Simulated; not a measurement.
## Mo2C under changes of volume

One of the cells (12.507 Å³/atom); the others are scaled copies at fixed shape and fractional positions:

```
CELL_PARAMETERS angstrom
3.05605 0.00000 0.00000
-1.52802 2.64662 0.00000
0.00000 0.00000 4.63896
ATOMIC_POSITIONS crystal
Mo 0.66667 0.33333 0.75023
Mo 0.33333 0.66667 0.24977
C 0.00000 0.00000 0.50000
```

The cell comes from a database or a generator and needn't be the stable form of this composition.

```yaml
Program: an electronic-structure code
Functional: r2SCAN
Potentials_or_basis: all-electron LAPW, scalar-relativistic
Cutoff: 303 eV (chosen from the basis error)
Basis_error_allowed: 0.002 eV/atom
k_mesh: 10 × 10 × 6
Occupations: fermi-dirac, width 0.05 eV
Spin: no spin polarisation
```

| volume (Å³/atom) | energy over the lowest point (meV/atom) | pressure (GPa) | largest force (eV/Å) |
| --- | --- | --- | --- |
| 11.757 | 46.92 | 21.6 | 0.734 |
| 12.007 | 19.71 | 13.5 | 0.489 |
| 12.257 | 4.48 | 6.2 | 0.262 |
| 12.507 | 0.00 | -0.3 | 0.052 |
| 12.757 | 5.22 | -6.2 | 0.142 |
| 13.007 | 19.15 | -11.5 | 0.322 |
| 13.257 | ? | ? | ? |

Question: What does the run at 13.257 Å³/atom give?

Answer: Energy over the lowest point 40.90 meV/atom; pressure -16.2 GPa; largest force 0.489 eV/Å.

Worked out: A Birch-Murnaghan fit of order 3 (a polynomial in V^(-2/3)) to the other rows has its minimum at 12.49 Å³/atom with B0 = V·E''(V) = 312 GPa and B' = 4.3 at fixed shape and positions, which overstates the stiffness. It gives 40.93 meV/atom at 13.257 Å³/atom, against the run's 40.90, and -dE/dV = -16.3 GPa, against -16.2.

Energies are extrapolated to zero smearing.

Time and hardware: 7 timed runs behind this (r2SCAN single point; inputs of 3 atoms) took 15 to 17 s of wall time each (median 16 s), on 2 threads of Arm Neoverse V2. Launch command: `dft run input.yaml --threads 2 --pin off --max-ram 8192MiB --backend cpu --events-out ev --progress --plain --runs-dir out`. The hosts were shared, and the program was a development build.
